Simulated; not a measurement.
TiCo3:

```xyz
4
Lattice="3.5710 0.0000 0.0000 0.0000 3.5710 0.0000 0.0000 0.0000 3.5710" Properties=species:S:1:pos:R:3 pbc="T T T"
Co    1.7855    1.7855    0.0000
Co    1.7855    0.0000    1.7855
Co    0.0000    1.7855    1.7855
Ti    0.0000    0.0000    0.0000
```

Base run:

| Quantity | Value |
| --- | --- |
| Program | unnamed code |
| Functional | PBEsol |
| Potentials or basis | built-in PAW |
| Cutoff | 420 eV (not typed: the program's choice for these potentials) |
| k mesh | 6 × 6 × 6 |
| Occupations | fermi-dirac, width 0.05 eV |
| Spin | collinear spin, ferromagnetic start |
| Starting moments | [4.0, 4.0, 4.0, 2.0] μB |
| Fixed moment | 14 μB |

Its results: pressure 73.6 GPa; site moments Co +3.21; Ti +2.33 μB.

Problem. After a change of settings the same cell gave: pressure 30.2 GPa; site moments Co +2.33; Ti +1.09 μB. Which change was it?
A. fixed moment from 14 μB to 7 μB; moments at the start from [4.0, 4.0, 4.0, 2.0] to [2.0, 2.0, 2.0, 1.0]
B. fixed moment from 14 μB to 10.5 μB; moments at the start from [4.0, 4.0, 4.0, 2.0] to [3.0, 3.0, 3.0, 1.5]
C. fixed moment from 14 μB to 3.5 μB; moments at the start from [4.0, 4.0, 4.0, 2.0] to [1.0, 1.0, 1.0, 0.5]
D. fixed moment from 14 μB to 8.8 μB; moments at the start from [4.0, 4.0, 4.0, 2.0] to [2.51, 2.51, 2.51, 1.26]

Solution. D.

Caveats: the pressure on the cell as given is tens of GPa; the total moment is fixed, so each spin has its own Fermi level; the PAW data sets come from PBE, with cores solved anew for the run's functional, which leaves a small shift of forces and pressure; the thresholds are loose for stress.

Run times: 7 timed runs behind this (PBEsol single point; inputs of 4 atoms) needed 2.4 to 4.2 s of wall time each (median 3 s), on 2 threads of Arm Neoverse V2. Launch command: `dft run input.yaml --threads 2 --pin off --max-ram 5632MiB --backend cpu --events-out ev --progress --plain --runs-dir out`. The hosts were shared, so the times are rough. The program was a development build.
